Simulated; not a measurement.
LaMg: what relativity and spin–orbit coupling change

```
CELL_PARAMETERS angstrom
3.96500 0.00000 0.00000
0.00000 3.96500 0.00000
0.00000 0.00000 3.96500
ATOMIC_POSITIONS crystal
La 0.50000 0.50000 0.50000
Mg 0.00000 0.00000 0.00000
```

Atom numbers follow the list: La1, Mg2.

Conventional cell: a = 3.965 Å, b = 3.965 Å, c = 3.965 Å, α = 90.00°, β = 90.00°, γ = 90.00°. Around La (atom 1) lie 8 Mg at 3.43 Å. Mg (atom 2) has 8 La at 3.43 Å as nearest neighbours.

The cell is COD entry 9008820, as deposited and not checked against the literature; nothing was relaxed.

One fixed cell is solved with PBE by full-potential LAPW under different relativistic treatments. Pressure is positive in compression.

The runs use a Γ-centred 10×10×10 k mesh, Fermi–Dirac smearing of 0.08 eV, basis error target 0.25 meV/atom, no spin polarisation.

```json
{"setting": "scalar-relativistic", "P (GPa)": "0.07"}
{"setting": "non-relativistic", "P (GPa)": "0.68"}
{"setting": "with spin–orbit coupling", "P (GPa)": "0.07"}
{"setting": "scalar-relativistic, inner shells corrected to Dirac", "P (GPa)": "0.08"}
```

Run times: 4 timed runs behind this (inputs of 2 atoms) needed 12 s to 2.2 min of wall time each, on one thread of AMD EPYC 7B13 (Zen 3), where recorded. Some hosts were shared, so the times are rough. The program was a development build.
